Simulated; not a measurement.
The cell is COD entry 1538039, as deposited and not checked against the literature; nothing was relaxed.

An input for Ca2AsI and the output that it gave: DFT, PBE, all-electron LAPW, scalar-relativistic.

Command: `dft run input.yaml --threads 1 --pin off --max-ram 3072MiB --backend cpu --events-out ev --progress --plain --runs-dir out` The run took about 82 s on 1 thread of a shared machine.

```yaml
crystal:
  lattice:
    - [2.1984991988, 1.2693041043, 7.43]
    - [-2.1984991988, 1.2693041043, 7.43]
    - [0.0, -2.5386082085, 7.43]
  atoms:
    - { symbol: Ca, position: [0.2313, 0.2313, 0.2313] }
    - { symbol: Ca, position: [0.7687, 0.7687, 0.7687] }
    - { symbol: As, position: [0.5, 0.5, 0.5] }
    - { symbol: I, position: [0.0, 0.0, 0.0] }
kpoints:
  mp_grid: { grid: [7, 7, 7] }
  band_path:
    path:
      - [0.0, 0.0, 0.0]
      - [0.5, 0.5, 0.5]
      - [0.8138769335, 0.1861230665, 0.5]
      - [0.5, -0.1861230665, 0.1861230665]
      - [0.5, 0.0, 0.0]
      - [0.0, 0.0, 0.0]
      - [0.3430615332, -0.3430615332, 0.0]
      - [0.6569384668, 0.0, 0.3430615332]
      - [0.5, 0.0, 0.5]
    npoints: 14
scf:
  occupations: { method: fermi_dirac, width: 0.03 }
hamiltonian:
  xc: pbe
  pseudopotentials: { kind: all_electron, lapw: { basis_error: 0.001 } }
output:
  forces: true
  stress: true
  eigenvalues: true
  populations: true
  dos: { projected: true, de: 0.2, e_range: [-14, 8] }
```

What the program printed:

```
Ca: projections on atomic orbitals take those of the free atom 1s2 2s2 2p6 3s2 3p6 4s2, of charge +0.00 (hamiltonian.pseudopotentials.projection_atoms)
As: projections on atomic orbitals take those of the free atom 1s2 2s2 2p6 3s2 3p6 3d10 4s2 4p3, of charge +0.00 (hamiltonian.pseudopotentials.projection_atoms)
I: projections on atomic orbitals take those of the free atom 1s2 2s2 2p6 3s2 3p6 3d10 4s2 4p6 4d10 5s2 5p5, of charge +0.00 (hamiltonian.pseudopotentials.projection_atoms)
LAPW: plane waves up to 6.901 Å⁻¹, error target 1.0e-3 eV per atom; small_component_spin mean_spin; Ca in spheres of 1.434 Å, 10 of its electrons in bands, Dirac shells []; As in spheres of 1.485 Å, 23 of its electrons in bands, Dirac shells []; I in spheres of 1.550 Å, 25 of its electrons in bands, Dirac shells []
Engine: dft
Pseudopotentials: kind: all_electron
Pseudopotential: Ca, LAPW, valence charge 10, Koelling and Harmon's equation, gaussian nucleus
Pseudopotential: As, LAPW, valence charge 23, Koelling and Harmon's equation, gaussian nucleus
Pseudopotential: I, LAPW, valence charge 25, Koelling and Harmon's equation, gaussian nucleus
Functional definition: PBE
  parameter kappa = 0.804
  parameter beta = 0.06672455060314922
  exchange = pbe_x(kappa = kappa, mu = beta*pi^2/3)
  correlation = pbe_c(beta = beta)
Crystal: 4 atoms, lattice volume = 124.403 Å³
Basis set: ecut = 181.42926047235144 eV, 677 PW (Γ), FFT grids on a1−a3, a2−a3, a3, exchange–correlation at level 2
Bands: 41, of which v1, the nominal top of the filled ones, is band 34 counted from 1 (33 counted from 0)
Symmetry: 12 space group operations
Space group: R-3m (ITA 166), of the structure as read, at distance tolerance 5.0e-5 Å
k-points: 44 of 343
Non-local potential: Ca, projectors of the file, none
Non-local potential: As, projectors of the file, none
Non-local potential: I, projectors of the file, none
Initial density: superposition of atomic densities (chi_scale 0.1, normalization cell, long waves kept (reshape's long-wave potential 0.30 eV rms))
Initial wavefunctions: plane waves of lowest kinetic energy (no species holds an atomic orbital)
Functional: x = pbe(κ = 0.804, μ = 0.2195149727645171), c = pbe(β = 0.06672455060314922)
iter 1 solved again at ethr=4.88e-3 eV; its pass at ethr=1.00e-1 eV (dr2=3.32e0 eV) is discarded
SCF iter   1: F=—  HF=-292201.489463 eV  |F-HF|=—  |Δ(HF+E_count)|=         —  Δρ=2.43e-2  dr2=3.32e0  ethr=4.88e-3  ⟨swp⟩=2.0  Hψ=11832  notcnv=0
preconditioner: auto → Resta (q_TF=auto, 2.467 Å⁻¹)  ε∞=3.8  [insulator: Δε(μ)=2.034 eV  Ē_g=8.015 eV  σ=0.030 eV  W_gap=1.00  n_scr=28 (ndim 8)  ℏωp=13.3 eV  f_vac=0.002  D(μ)=0.00/eV (n_scr^D=0)  ε∞_Penn≈3.8]
SCF iter   2: F=—  HF=-292200.636780 eV  |F-HF|=—  |Δ(HF+E_count)|=   8.53e-1  Δρ=1.23e-2  dr2=9.26e-1  ethr=4.88e-3  ⟨swp⟩=3.0  Hψ=5913  notcnv=0
SCF iter   3: F=—  HF=-292200.440782 eV  |F-HF|=—  |Δ(HF+E_count)|=   1.96e-1  Δρ=5.13e-3  dr2=1.69e-1  ethr=1.36e-3  ⟨swp⟩=3.1  Hψ=6039  notcnv=0
iter 4 solved again at ethr=1.07e-5 eV; its pass at ethr=2.49e-4 eV (dr2=7.27e-3 eV) is discarded
SCF iter   4: F=—  HF=-292200.430178 eV  |F-HF|=—  |Δ(HF+E_count)|=         —  Δρ=1.93e-3  dr2=7.26e-3  ethr=1.07e-5  ⟨swp⟩=2.0  Hψ=10032  notcnv=0
the basis was enlarged: its passes take 267.3 KiB over the memory plan, 1 of 1 planned eigensolver slots
SCF iter   5: F=—  HF=-292200.412489 eV  |F-HF|=—  |Δ(HF+E_count)|=   1.77e-2  Δρ=7.75e-4  dr2=1.24e-3  ethr=1.07e-5  ⟨swp⟩=2.8  Hψ=5925  notcnv=0
SCF iter   6: F=—  HF=-292200.413115 eV  |F-HF|=—  |Δ(HF+E_count)|=   6.27e-4  Δρ=3.29e-4  dr2=2.52e-4  ethr=1.82e-6  ⟨swp⟩=2.8  Hψ=5675  notcnv=0
SCF iter   7: F=—  HF=-292200.413310 eV  |F-HF|=—  |Δ(HF+E_count)|=   1.95e-4  Δρ=9.44e-5  dr2=2.26e-5  ethr=3.70e-7  ⟨swp⟩=3.0  Hψ=5833  notcnv=0
SCF iter   8: F=—  HF=-292200.413330 eV  |F-HF|=—  |Δ(HF+E_count)|=   2.00e-5  Δρ=2.17e-5  dr2=1.11e-6  ethr=3.33e-8  ⟨swp⟩=3.0  Hψ=5894  notcnv=0
SCF iter   9: F=—  HF=-292200.413330 eV  |F-HF|=—  |Δ(HF+E_count)|=   2.71e-7  Δρ=1.23e-5  dr2=2.91e-7  ethr=1.63e-9  ⟨swp⟩=3.0  Hψ=5717  notcnv=0
SCF iter  10: F=-292200.413330 eV  HF=-292200.413330 eV  |F-HF|=4.89e-9  |Δ(HF+E_count)|=   3.42e-7  Δρ=2.36e-6  dr2=1.41e-8  ethr=4.29e-10  ⟨swp⟩=3.0  Hψ=5918  notcnv=0
SCF 1 converged in 10 iterations: F = -292200.413330 eV  dr2 = 1.41e-8
NSCF: frozen V_eff on 113 k-points
SCF converged after 10 iterations
Free energy (F): -292200.413330 eV
Harris-Foulkes:  -292200.413330 eV  (|F-HF|=4.89e-9)
Internal energy: -292200.413330 eV  (E = F + TS)
E sigma→0 (E₀):  -292200.413330 eV
Fermi energy:    8.536938 eV
--- Per-component energies (eV) ---
  E_band       = -2959.716296
  E_kinetic    = 305163.431981
  E_xc         = -9193.655937
  E_electrostatic = -588170.189375  (all electrons and nuclei)
  E_smearing   = -0.000000  (= −TS)
  E_closure    = 0.000000  (closes the sum)
  E_atoms      = -292184.758610  (free atoms, spherical and without spin; not in F)
  Σ components = -292200.413330   (vs F -292200.413330, Δ=0.00e0)
  Basis errors (estimates in eV, not in F): energy 4.7e-4 per atom: plane waves 4.3e-4 (2.4e-4 summed), levels above the bands 5.0e-54, relativity 2.2e-8, radial functions 4.1e-5, core shells 1.2e-6; eigenvalues (radial functions only) 1.9e-6; not estimated: angular momenta, meshes, grids; target (lapw.basis_error) 1.0e-3; muffin-tin radii Ca 1.434 Å, As 1.485 Å, I 1.550 Å
--- Forces (eV/Å), atoms counted from 1 ---
  atom   1  Ca     0.00000000    -0.00000000    -0.00767136
  atom   2  Ca     0.00000000     0.00000000     0.00767136
  atom   3  As    -0.00000000     0.00000000     0.00000000
  atom   4  I      0.00000000     0.00000000     0.00000000
  max |Σ_I F_I| component: 9.86e-32 eV/Å
--- Stress (GPa, compression-positive) ---
        0.191859       0.000000       0.000000
        0.000000       0.191859       0.000000
        0.000000       0.000000       0.498930
  P = ⅓ Tr σ = 0.2942 GPa (2.942 kbar)
--- Band table (eV; the first three rows and the last of 44) ---
  k-point 0: bands = ["-175.0690", "-167.9447", "-118.4466", "-118.4364", "-118.4364", "-114.9428", "-114.9336", "-114.9336", "-37.7378", "-37.7378", "-37.7374", "-37.7274", "-37.7274", "-32.7269", "-32.7175", "-25.4894", "-25.4894", "-25.4830", "-25.4764", "-25.4764", "-13.8333", "-13.7430", "-13.7160", "-13.7160", "-13.7009", "-13.7009", "-5.5941", "-1.1970", "3.5693", "5.2981", "5.2981", "7.2403", "7.7440", "7.7440", "9.9308", "10.7342", "10.7342", "10.8884", "11.3956", "11.3956", "11.6164"]
  k-point 1: bands = ["-175.0690", "-167.9447", "-118.4466", "-118.4364", "-118.4364", "-114.9428", "-114.9336", "-114.9336", "-37.7379", "-37.7379", "-37.7373", "-37.7274", "-37.7274", "-32.7261", "-32.7175", "-25.4894", "-25.4893", "-25.4829", "-25.4764", "-25.4763", "-13.8286", "-13.7496", "-13.7207", "-13.7202", "-13.7074", "-13.7004", "-5.5456", "-1.1344", "3.6977", "4.8609", "5.2145", "7.0976", "7.2205", "7.6646", "10.4051", "10.6655", "11.0486", "11.1492", "11.3884", "11.4709", "11.9124"]
  k-point 2: bands = ["-175.0690", "-167.9447", "-118.4466", "-118.4364", "-118.4364", "-114.9428", "-114.9336", "-114.9336", "-37.7379", "-37.7379", "-37.7373", "-37.7274", "-37.7272", "-32.7241", "-32.7179", "-25.4894", "-25.4890", "-25.4828", "-25.4764", "-25.4761", "-13.8173", "-13.7681", "-13.7301", "-13.7281", "-13.7200", "-13.7007", "-5.4336", "-0.9805", "3.9833", "4.0440", "5.0347", "6.3540", "7.0510", "7.5321", "10.1252", "10.9155", "11.2025", "11.6231", "11.6781", "11.7620", "12.4027"]
  k-point 43: bands = ["-175.0690", "-167.9447", "-118.4466", "-118.4364", "-118.4364", "-114.9428", "-114.9336", "-114.9336", "-37.7379", "-37.7379", "-37.7373", "-37.7274", "-37.7274", "-32.7260", "-32.7176", "-25.4894", "-25.4893", "-25.4829", "-25.4764", "-25.4763", "-13.8222", "-13.7570", "-13.7210", "-13.7204", "-13.7063", "-13.7002", "-5.5390", "-1.1763", "4.0358", "4.7985", "5.2395", "6.4404", "7.2813", "7.5646", "10.2969", "11.0510", "11.0972", "11.1142", "11.6713", "11.9040", "12.1623"]
--- Löwdin populations: 4 sites ---
  site symbol       q [e]
     0     Ca     18.4768
     1     Ca     18.4768
     2     As     34.8279
     3      I     53.6315
  spilling = 0.004658 (of n_electrons = 126.000000)
```
